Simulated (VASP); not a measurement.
# MgTe: relaxation with set parts of the cell free, by free to move

MgTe, P1 (no. 1), 4 atoms in the cell. PBE, constrained relaxation; PAW potentials Te, Mg (PBE set).

| Free to move | Volume (Å³/atom) | Pressure in a fresh run at the final cell (GPa) | Pressure printed at the end of the relaxation (GPa) | Ionic steps, all stages | Electronic steps, all stages |
|---|---|---|---|---|---|
| atoms | 32.948 | 1.70 | 1.70 | 16 | 93 |
| atoms, shape and volume | 34.491 | -0.01 | -0.01 | 24 | 144 |
| atoms and shape at fixed volume | 32.948 | 1.70 | 1.70 | 11 | 82 |
| shape alone | 32.948 | 1.67 | 1.67 | 9 | 69 |
| shape and volume | 34.450 | 0.00 | 0.00 | 11 | 78 |
| volume alone | 34.507 | 0.00 | 0.00 | 5 | 55 |
| atoms and volume | 34.484 | -0.01 | -0.01 | 19 | 120 |
| atoms and the z components of the lattice | 33.917 | 0.57 | 0.57 | 24 | 138 |
| atoms and the x and y components of the lattice | 34.219 | 0.25 | 0.25 | 23 | 129 |
| atoms and the y and z components of the lattice | 34.268 | 0.20 | 0.20 | 21 | 132 |

Limits: the start was distorted on purpose (random strain, atoms moved at random), so the space group given is the start's and not the crystal's.

## Input of the first row

INCAR.step1:
```
PREC     = Accurate       # precision mode
ENCUT    = 300            # plane-wave cutoff, eV
EDIFF    = 1E-6           # SCF threshold, eV
ISMEAR   = 0              # smearing method
SIGMA    = 0.05           # smearing width, eV
LREAL    = F              # projectors in reciprocal space
LASPH    = T              # aspherical terms in the spheres
NELM     = 100            # most SCF steps
ALGO     = Normal         # electronic algorithm
LWAVE    = F              # write WAVECAR
LCHARG   = F              # write CHGCAR
IBRION   = 2              # ionic algorithm
NSW      = 80             # ionic steps
ISIF     = 2              # what is computed and relaxed
EDIFFG   = -0.01          # ionic threshold
POTIM    = 0.5            # step
ISYM     = 0            
KPAR     = 4             
```

INCAR.step3, as INCAR.step1 but for:
```
- IBRION = 2
- NSW = 80
- EDIFFG = -0.01
- POTIM = 0.5
+ NSW = 0
```

KPOINTS:
```
k-points
0
Gamma
  5 5 3
```

POSCAR.step1:
```
MgTe
1.0
    4.5356200000     -0.0108830000     -0.0046670000
   -2.2772350000      3.9553160000      0.0224440000
   -0.0075690000      0.0376580000      7.3567230000
Te Mg
2 2
Direct
    0.6746660000      0.3361360000      0.8844230000
    0.3249790000      0.6704570000      0.3851530000
    0.6642290000      0.3332980000      0.4996380000
    0.3361270000      0.6601100000      0.0007860000
```

POSCAR.step3:
```
MgTe
1.0
    4.5356200000     -0.0108830000     -0.0046670000
   -2.2772350000      3.9553160000      0.0224440000
   -0.0075690000      0.0376580000      7.3567230000
Te Mg
2 2
Direct
    0.6649082220      0.3322084881      0.8813875038
    0.3357248548      0.6696374085      0.3812597338
    0.6661523471      0.3327337400      0.5037383564
    0.3332155760      0.6654213634      0.0036144061
```

Commands (each step's output is kept before the next begins):
```
cat potpaw_PBE.64/Te/POTCAR potpaw_PBE.64/Mg/POTCAR > POTCAR
cp INCAR.step1 INCAR
cp POSCAR.step1 POSCAR
mpirun -np 4 vasp_std > vasp.out
cp CONTCAR POSCAR
mpirun -np 4 vasp_std > vasp.out
cp CONTCAR POSCAR
cp INCAR.step3 INCAR
cp POSCAR.step3 POSCAR
mpirun -np 4 vasp_std > vasp.out
```

Changes of the last row against the first:
```
(steps 1 and 2)
- ISIF = 2
+ ISIF = 3
+ LATTICE_CONSTRAINTS = .FALSE. .TRUE. .TRUE.
```

VASP 6.6.1 took 57 s on 4 cores (Intel Xeon 6975P-C (Granite Rapids)), a shared host.
